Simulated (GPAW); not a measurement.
Crystal: Sm.

```
Sm
1.0
     3.64400    0.00000    0.00000
    -1.82200    3.15580    0.00000
     0.00000    0.00000    5.87600
Sm
2
Cartesian
  1.8220 1.0519 4.4070
  0.0000 2.1039 1.4690
```

This isn't the form of Sm at room conditions, which is rhombohedral.

- Program: GPAW 26.7.0
- Task: relaxation of cell and atoms
- Functional: TPSS
- Dispersion: D3(BJ)
- Potentials or basis: GPAW PAW data sets (gpaw-data 1.2.1)
- Cutoff: 800 eV
- Basis: pw
- k mesh: 5 × 5 × 3
- Occupations: fermi-dirac, width 0.05 eV
- Spin: collinear spin, ferromagnetic start
- Starting moments: [5.0, 5.0] μB

At the start: pressure -1.1 GPa; volume 33.79 Å³/atom.

**Question.** How do energy, volume and symmetry change on relaxing?

**Answer.** Over 4 steps the energy falls by 9.1 meV/atom and the volume is 31.74 Å³/atom (-6.1 %); space group P6_3/mmc (No. 194, to 0.05 Å); moment 12.75 μB per cell.

Step by step:
```csv
step,energy change (eV),largest force (eV/Å),pressure (GPa),volume (Å³)
1,0.0000,0.0000,-1.14,67.57
2,-0.0026,0.0001,-1.06,67.23
3,-0.0182,0.0001,0.14,63.04
4,-0.0182,0.0000,-0.01,63.47
```

Final structure:
```
CELL_PARAMETERS angstrom
3.56640 0.00000 0.00000
-1.78320 3.08860 0.00000
0.00000 0.00000 5.76238
ATOMIC_POSITIONS crystal
Sm 0.66667 0.33333 0.75000
Sm 0.33333 0.66667 0.25000
```

Caveat: the k mesh is coarse (spacing up to 0.40 Å⁻¹), so the values aren't converged; one-centre terms of the f shell are cut off; the magnetic or orbital state may not be the lowest; each step starts from the last one's moments, so a moment once lost doesn't come back; the real-space grid changes only in steps as the cell moves; the PAW data sets were made with another functional, which shifts forces and pressure a little; pairwise dispersion overbinds metals, which lowers pressure and volume.

Cost: the TPSS+D3(BJ) cell relaxation behind this (2 atoms in its input) took 18 min of wall time on one thread of Arm Neoverse V2. The host was shared, so the time is rough.
